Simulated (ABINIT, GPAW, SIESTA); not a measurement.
**SiGe: programs and potentials compared**

```
Ge Si
1.0
     3.90445    0.00000    0.00000
    -1.95223    3.38135    0.00000
     0.00000    0.00000    6.45078
Ge Si
2 2
Direct
  0.31957 0.65814 0.99463
  0.65696 0.32874 0.50129
  0.34568 0.67279 0.37556
  0.68622 0.33975 0.86965
```

The cell comes from a database or a generator and needn't be the stable form of this composition.

Atoms were shifted at random by some hundredths of an Å from the given cell, which wasn't relaxed again for these runs.

Alike in all runs: task single point; functional PBEsol; k mesh 8 × 8 × 4; occupations fermi-dirac, width 0.05 eV; no spin polarisation; no spin-orbit coupling. Pressure is positive in compression and, in plane waves, holds the error of the finite cutoff.

| program and potentials | plane-wave cutoff (eV) | notes | band gap (eV) | pressure (GPa) | largest force (eV/Å) | energy over the undisturbed cell (meV/atom) |
| --- | --- | --- | --- | --- | --- | --- |
| ABINIT, PseudoDojo NC SR PBEsol v0.4.1 standard | 1061 | 9 valence electrons an atom on average | 0.15 | 0.05 | 1.589 | 32.13 |
| SIESTA, files PseudoDojo sr-pbesol-0.4.1-standard, DZP (energy shift 0.003 Ry; two zetas on semicore shells) | - | atomic basis; 9 valence electrons an atom on average | 0.23 | 1.18 | 1.680 | 33.97 |
| GPAW, PAW data sets generated for this functional | 600 | 4 valence electrons an atom on average | 0.14 | 0.76 | 1.646 | 33.19 |

Force on atom 1 (Ge), eV/Å:

```csv
program and potentials,x,y,z
"ABINIT, PseudoDojo NC SR PBEsol v0.4.1 standard",1.341,0.711,0.471
"SIESTA, files PseudoDojo sr-pbesol-0.4.1-standard, DZP (energy shift 0.003 Ry; two zetas on semicore shells)",1.419,0.750,0.497
"GPAW, PAW data sets generated for this functional",1.387,0.736,0.495
```

The band gap spans 0.14 (GPAW, PAW data sets generated for this functional) to 0.23 eV (SIESTA, files PseudoDojo sr-pbesol-0.4.1-standard, DZP (energy shift 0.003 Ry; two zetas on semicore shells)). The pressure spans 0.05 (ABINIT, PseudoDojo NC SR PBEsol v0.4.1 standard) to 1.18 GPa (SIESTA, files PseudoDojo sr-pbesol-0.4.1-standard, DZP (energy shift 0.003 Ry; two zetas on semicore shells)). The gap is indirect and read on the mesh alone, so bands may meet between its points. Rows in atomic bases carry the error of their basis and grid, which can be large.

Differences between rows come from potentials, basis sets and numerical settings, since the functional is the same but for its coding. Runs on potential files found faulty are left out.

Wall times with 4 atoms in the input: PBEsol single point in GPAW, 99 s on one thread of Arm Neoverse V2. The hosts were shared with other jobs, which can slow a run.
